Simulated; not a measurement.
**KBiF6 — 41K NMR of the central transition**

Cell: a Materials Project structure (computed, not necessarily an observed phase), taken as it stands.

Space group P-4c2 (No. 116); a = 5.4513, c = 10.1264 Å.

| site | Wyckoff | site symmetry | x | y | z |
| --- | --- | --- | --- | --- | --- |
| K | 2d | -4.. | 0.5000 | 0.5000 | 0.5000 |
| Bi | 2a | 2.22 | 0.0000 | 0.0000 | 0.2500 |
| F5 | 4f | ..2 | 0.7333 | 0.2667 | 0.2500 |
| F9 | 8j | 1 | 0.1785 | 0.2016 | 0.3914 |

One atom of each set is listed.

All values are calculated (DFT, r2SCAN, plane waves and PAW, scalar-relativistic, 500 eV cutoff, Γ-centred 4×4×2 k-points, Fermi–Dirac smearing 0.02 eV), not measured.

41K has I = 3/2 and Q = 73.40 mb (Pyykkö 2018); at 35.2 T its Larmor frequency is ν₀ = 38.4 MHz. Only the quadrupole interaction is simulated: positions count from each site's isotropic chemical shift, and J coupling is left out, as are shift anisotropy and dipolar coupling, which fast spinning averages.

Simulated pattern of one K site (fast magic-angle spinning, Gaussian broadening 0.01 kHz):

```csv
offset (kHz),height
-0.7234,0
-0.7064,0
-0.6894,3
-0.6724,4
-0.6554,4
-0.6384,4
-0.6215,4
-0.6045,4
-0.5875,4
-0.5705,5
-0.5535,5
-0.5365,6
-0.5195,5
-0.5025,5
-0.4855,5
-0.4685,6
-0.4515,6
-0.4345,72
-0.4176,66
-0.4006,46
-0.3836,40
-0.3666,35
-0.3496,34
-0.3326,32
-0.3156,32
-0.2986,31
-0.2816,31
-0.2646,31
-0.2476,32
-0.2306,33
-0.2136,34
-0.1967,35
-0.1797,38
-0.1627,42
-0.1457,48
-0.1287,59
-0.1117,100
-0.0947,66
-0.0777,0
-0.0607,0
```

Q: Which |C_Q| and η does the pattern imply?

A: The pattern spans 0.595 kHz before broadening and its centre of gravity is at -0.277 kHz, which fixes P_Q; the places of the horns and steps fix η. That gives P_Q = 0.653 MHz, |C_Q| = 0.653 MHz and η = 0.00. The sign of C_Q can't be read from the pattern.

An axis of threefold or higher order runs through K, so V_zz lies along it and η is zero.

At this cell the principal stresses reach 5 GPa in size with r2SCAN, which can matter for small gradients. The largest force is 0.9 eV/Å, so the atoms aren't at the calculated equilibrium and relaxing them would move these values.

The run behind this (16 atoms in its input) took 52 s of wall time on one thread of Arm Neoverse V2. Command: `dft run input.yaml --threads 1 --pin off --max-ram 2560MiB --backend cpu --events-out ev --progress --plain --runs-dir out`. The host was shared with other jobs. The program was a development build.
